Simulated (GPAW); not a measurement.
## TiS: relaxation of cell and atoms with PBEsol

TiS:

```
Ti S
1.0
     3.26717    0.00000    0.00000
    -1.63359    2.82945    0.00000
     0.00000    0.00000    3.21706
Ti S
1 1
Direct
  0.66667 0.33333 0.00000
  0.00000 0.00000 0.50000
```

The cell comes from a database or a generator and needn't be the stable form of this composition.

```json
{
 "Program": "GPAW 26.7.0",
 "Task": "relaxation of cell and atoms",
 "Functional": "PBEsol",
 "Potentials or basis": "PAW data sets generated in the run's folder for this functional",
 "Cutoff": "600 eV",
 "Basis": "pw",
 "k mesh": "9 × 9 × 8",
 "Occupations": "fermi-dirac, width 0.05 eV",
 "Spin": "no spin polarisation",
 "Target pressure": "5 GPa",
 "Maxiter": "150",
 "Optimizer": "BFGS",
 "Fmax": "0.02 eV/Å",
 "Max steps": "60",
 "Convergence": "density=1e-05 forces=0.0001"
}
```

The relaxed volume is 13.92 Å³/atom. The relaxed cell is a = 3.187 Å, b = 3.187 Å, c = 3.165 Å, α = 90.00°, β = 90.00°, γ = 120.00°. The space group after relaxing (to 0.05 Å) is P-6m2 (No. 187). The energy change on relaxing (the enthalpy is what falls) is +0.5 meV/atom. The ionic steps are 7, the pressure after relaxing is 4.9 GPa and the band gap on the k mesh is none (metal or under the smearing width).

The path:
| step | energy change (eV) | largest force (eV/Å) | pressure (GPa) | volume (Å³) |
| --- | --- | --- | --- | --- |
| 1 | 0.0000 | 0.0000 | -5.39 | 29.74 |
| 2 | -0.0128 | 0.0000 | -2.42 | 29.13 |
| 3 | 0.0048 | 0.0000 | 5.62 | 27.76 |
| 4 | 0.0010 | 0.0000 | 4.97 | 27.86 |
| 5 | -0.0002 | 0.0000 | 4.74 | 27.88 |
| 6 | 0.0000 | 0.0000 | 4.71 | 27.87 |
| 7 | 0.0011 | 0.0000 | 4.90 | 27.83 |

Final structure:
```cif
data_structure
_symmetry_space_group_name_H-M 'P 1'
_symmetry_Int_Tables_number 1
_cell_length_a 3.1869
_cell_length_b 3.1869
_cell_length_c 3.1646
_cell_angle_alpha 90.000
_cell_angle_beta 90.000
_cell_angle_gamma 120.000
_cell_volume 27.83
loop_
_atom_site_label
_atom_site_type_symbol
_atom_site_fract_x
_atom_site_fract_y
_atom_site_fract_z
_atom_site_occupancy
Ti1 Ti 0.66667 0.33333 0.00000 1
S1 S 0.00000 0.00000 0.50000 1
```

Levels at points of the mesh, in eV from the Fermi level:
```csv
k point,band 5,band 6,band 7,band 8,band 9,band 10,band 11,band 12,band 13,band 14
"(0.00, 0.00, 0.00)",-16.09,-3.15,-3.15,-2.74,-2.37,1.44,1.44,2.93,2.93,4.41
"(0.00, 0.00, 0.50)",-14.49,-8.22,-2.58,-2.58,-0.06,-0.06,1.86,2.04,2.04,6.84
```

Run time: 2 min on 1 thread of Arm Neoverse V1, with other jobs on the host, peak memory 0.23 GiB.

Caveat: the real-space grid changes only in steps as the cell moves.
